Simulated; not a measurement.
**HfTe2 under changes of volume**

One of the cells (32.358 Å³/atom); the others are scaled copies at fixed shape and fractional positions:

```
Hf Te
1.0
     3.99240    0.00000    0.00000
    -1.99620    3.45752    0.00000
     0.00000    0.00000    7.03236
Hf Te
1 2
Direct
  0.00000 0.00000 0.00000
  0.66667 0.33333 0.75270
  0.33333 0.66667 0.24730
```

The cell is a database's computed one.

```yaml
Program: an electronic-structure code
Functional: PBE
Potentials_or_basis: built-in PAW large core
Cutoff: "420 eV (not typed: the program's choice for these potentials)"
k_mesh: 8 × 8 × 4
Occupations: fermi-dirac, width 0.05 eV
Spin: no spin polarisation
```

```tsv
volume (Å³/atom)	energy over the lowest point (meV/atom)	pressure (GPa)	largest force (eV/Å)
30.416	33.51	4.9	0.935
31.063	16.67	3.4	0.684
31.711	?	?	?
32.358	0.45	0.7	0.233
33.005	0.00	-0.4	0.030
33.652	4.00	-1.5	0.161
34.299	11.99	-2.4	0.339
```

**Question.** What does the run at 31.711 Å³/atom give?

**Answer.** Energy over the lowest point 5.83 meV/atom; pressure 2.0 GPa; largest force 0.450 eV/Å.

Worked out: A Birch-Murnaghan fit of order 3 (a polynomial in V^(-2/3)) to the other rows has its minimum at 32.74 Å³/atom with B0 = V·E''(V) = 58 GPa and B' = 4.1 at fixed shape and positions, which overstates the stiffness. It gives 5.83 meV/atom at 31.711 Å³/atom, against the run's 5.83, and -dE/dV = 2.0 GPa, against 2.0.

Energies are extrapolated to zero smearing.

Caveats: this set keeps more shells in the core, which shifts pressures and gaps; this functional lacks dispersion, which binds the layers, so the pressure and a relaxed spacing across them are unreliable.

Timing: 7 timed runs behind this (PBE single point; inputs of 3 atoms) took 2.8 to 3.6 s of wall time each (median 2.9 s), on 2 threads of Arm Neoverse V1. Launch command: `dft run input.yaml --threads 2 --pin off --max-ram 5120MiB --backend cpu --events-out ev --progress --plain --runs-dir out`. The hosts were shared, and the program was a development build.
